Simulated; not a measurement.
## Magnetic orders of KTiS$_{2}$

Level of theory: DFT PBE, scalar-relativistic, plane waves, PAW.

```yaml
crystal:
  lattice:
    - [1.83128, 1.05729, 7.29687]
    - [-1.83128, 1.05729, 7.29687]
    - [0.00000, -2.11458, 7.29687]
  atoms:
    - { symbol: K, position: [0.50000, 0.50000, 0.50000] }
    - { symbol: Ti, position: [0.00000, 0.00000, 0.00000] }
    - { symbol: S, position: [0.72947, 0.72947, 0.72947] }
    - { symbol: S, position: [0.27053, 0.27053, 0.27053] }
```

| Item | Value |
| --- | --- |
| plane-wave cutoff | 420 eV |
| Γ-centred k-mesh | 12×12×12 |
| occupation rule | Gaussian smearing, 0.1 eV |
| list of starting moments (μB, in atom order) | 0 1 0 0 |
| check for lower electronic states after the SCF | off |

Each order was relaxed in cell and atoms. A propagation vector, in units of the reciprocal vectors, doubles the cell, which takes an equally dense mesh. Site moments are spin moments in atom-centred spheres that scale with the neighbour distance. The states are those that the runs reached from these starts; a lower one can exist.

Question: Order the starts by the energy of the state that they reach, lowest first.
A. no spin
B. antiferromagnetic, doubled cell, propagation vector (1/2, 1/2, 1/2)
C. ferromagnetic

Answer: B (0.00 meV/atom), C (0.36 meV/atom), A (8.19 meV/atom).

```csv
start,ends,energy above lowest (meV/atom),site moments (μB),gap on mesh (eV),volume (Å³/atom)
no spin,non-magnetic,8.19,none over 0.05,metal,20.75
ferromagnetic,ferromagnetic,0.36,Ti +0.71,metal,21.13
"antiferromagnetic, doubled cell, propagation vector (1/2, 1/2, 1/2)",antiferromagnetic,0.00,"Ti +0.73, Ti -0.73",metal,21.15
```

Cost: 3 runs of about 8.8 core-minutes in all, on Arm Neoverse V2 (shared hosts).